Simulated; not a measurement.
# Deforming SnP

```xyz
2
Lattice="-1.9155 1.9155 2.9815 1.9155 -1.9155 2.9815 1.9155 1.9155 -2.9815" Properties=species:S:1:pos:R:3 pbc="T T T"
Sn    0.0000    0.0000    0.0000
P     0.0000    0.0000    2.5522
```

Atoms are numbered in the order listed.

The conventional cell has a = 3.831 Å, b = 3.831 Å, c = 5.963 Å, α = 90.00°, β = 90.00°, γ = 90.00°. Around Sn (atom 1) lie 5 P at 2.55 to 2.74 Å. Around P (atom 2) lie 5 Sn at 2.55 to 2.74 Å.

The cell is COD entry 4343767, as deposited and not checked against the literature; nothing was relaxed.

No spin–orbit coupling, which matters for the heavy atoms here.

Level of theory: DFT, PBEsol, all-electron LAPW, scalar-relativistic.

Settings: a Γ-centred 13×13×13 k mesh, Fermi–Dirac smearing of 0.05 eV, basis error target 0.5 meV/atom, no spin polarisation.

The unchanged cell is at -0.04 GPa.

In a metal, stresses and small energies carry noise from the k mesh.

x, y and z are the Cartesian axes of the cell as listed; fractional coordinates follow a strain, and an engineering shear is twice the off-diagonal strain component.

Task: With this change (equal xy, yz and zx engineering shear strains of -2 %), what becomes of the energy and stress and forces?

Result: Energy change +3 meV/atom; stress change (xx, yy, zz, yz, xz, xy) 0.10, 0.10, 0.01, 0.50, 0.50, 1.49 GPa, compression positive; change of the force on Sn1 (-0.013, -0.013, 0.012) eV/Å.

Task: With this change (equal xy, yz and zx engineering shear strains of -1 %), what becomes of the energy and stress?

Result: Energy change under 1 meV/atom; stress change (xx, yy, zz, yz, xz, xy) 0.03, 0.03, 0.00, 0.24, 0.24, 0.78 GPa, compression positive.

With equal xy, yz and zx engineering shear strains of +1 %: energy change under 1 meV/atom; stress change (xx, yy, zz, yz, xz, xy) 0.03, 0.03, 0.00, -0.22, -0.22, -0.76 GPa, compression positive; change of the force on Sn1 (0.010, 0.010, 0.003) eV/Å.

With equal xy, yz and zx engineering shear strains of +2 %: energy change +3 meV/atom; stress change (xx, yy, zz, yz, xz, xy) 0.12, 0.12, -0.03, -0.45, -0.45, -1.46 GPa, compression positive; change of the force on P2 (-0.023, -0.023, -0.009) eV/Å.

Run times: 5 timed runs behind this (inputs of 2 atoms) needed 60 s to 2.3 min of wall time each (median 1.9 min), on one thread of Intel Xeon 6975P-C (Granite Rapids) or Intel Xeon Platinum 8488C (Sapphire Rapids). Launch command: `dft run input.yaml --threads 1 --pin off --max-ram 3072MiB --backend cpu --events-out ev --progress --plain --runs-dir out`. The hosts were shared, so the times are rough. The program was a development build.
